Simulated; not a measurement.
**AlH3: reading a single point**

```yaml
crystal:
  lattice:
    - [4.26259, 0.00000, 0.00000]
    - [-2.13130, 3.69151, 0.00000]
    - [-2.13130, 1.23050, 3.77956]
  atoms:
    - { symbol: Al, position: [0.00000, 0.00000, 0.00000] }
    - { symbol: Al, position: [0.50000, 0.50000, 0.50000] }
    - { symbol: H, position: [0.88000, 0.75000, 0.75000] }
    - { symbol: H, position: [0.25000, 0.38000, 0.75000] }
    - { symbol: H, position: [0.62000, 0.12000, 0.75000] }
    - { symbol: H, position: [0.12000, 0.25000, 0.25000] }
    - { symbol: H, position: [0.75000, 0.62000, 0.25000] }
    - { symbol: H, position: [0.38000, 0.88000, 0.25000] }
```

Single point with PBE, no spin polarisation. Cutoff 420 eV, PAW datasets, 7×7×7 Γ-centred k mesh, gaussian filling (width 0.0136 eV).

(1) Is there a gap, and of what kind?

(2) What is the character of the valence top and the conduction bottom?

(3) What is the formation energy?

(4) What does the stress say?

(5) Which element gives electrons and which takes them?

(6) Where is the largest force?

Origin: a database entry at a rescaled volume. Caveats: atoms or cell far from equilibrium.

Answers

(1) The gap is 3.19 eV, indirect (the least direct gap found is 3.30 eV).

(2) Within 0.7 eV of the edges, the states project mainly on H s (86 %) below the gap and on Al s (87 %) above it.

(3) 0.04 eV an atom against the elements' usual phases (free molecules for gases, crystals otherwise, with no correction for O₂ or N₂), too near zero to call. Relaxing would lower it.

(4) The pressure is 12.5 GPa (compression positive), so with the atoms held at these fractions the cell would first expand.

(5) Bader charges in e: Al +2.34, H -0.78. In the mean Al gives up most and H takes most.

(6) The largest is on H3 (and as large on other atoms): 0.36 eV/Å, components (0.36, 0.00, 0.00). It makes 110° with the line to a nearest neighbour, Al1 at 1.65 Å.

Time and hardware: the run behind this (8 atoms in its input, 3 SCF iterations) took 59 s (wall time) on one thread (processor not recorded). The program was a development build.
